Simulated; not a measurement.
# SiO₂ under pressure: fit and missing row

SiO₂, Ama2, a = 8.291 Å, b = 8.793 Å, c = 4.977 Å. This isn't the usual stable structure of the compound. The program: r2SCAN, PAW, 500 eV, Γ-centred 4×6×6 mesh on 12 atoms, Gaussian smearing 0.02 eV; no spin polarisation. Cell and atoms are relaxed at each pressure, and no other structure is tried, so the rows at high pressure may lie past a change of phase.

```tsv
V (Å³/atom)	P (GPa)
10.566	20.02
?	10.00
13.014	5.00
14.083	2.02
15.121	0.00
16.541	-2.02
```

Problem. Take V0 = 15.121 Å³/atom, fit the third-order Birch–Murnaghan form to the other rows, and predict the missing volume.

Solution. With the Eulerian strain f = ½[(V0/V)^(2/3) − 1] and y = P/[3f(1 + 2f)^(5/2)], the form is the line y = B0 + 1.5 B0 (B0′ − 4) f. Rows (f, y): 0.13497, 27.20; 0.05261, 24.67; 0.02428, 24.63; -0.02904, 26.93. Means f = 0.04570, y = 25.858; Σ(Δf)² = 0.01406, ΣΔfΔy = 0.05777; the slope is their ratio. y = 25.67 + 4.109 f GPa, so B0 = 25.7 GPa and B0′ = 4 + 2 × (4.109)/(3 × 25.67) = 4.11. P = 10.00 GPa is met at f = 0.08610 (y = 26.024), so V = V0 (1 + 2f)^(−3/2) = 11.915 Å³/atom. The run gave 11.875 Å³/atom, so the fit is 0.040 Å³/atom too high, within the rms miss on the fitted rows (0.076 Å³/atom). With a term in f² added B0′ becomes 3.01, so this figure hangs on the form.

Run times: 11 of the runs behind this (inputs of 12 atoms) took 53 s to 5.8 min of wall time each (median 2.1 min), on 2 threads of various AMD EPYC and Intel Xeon processors. Among them: r2SCAN cell relaxation, 1.8 min. The hosts were shared with other jobs. The program was a development build.
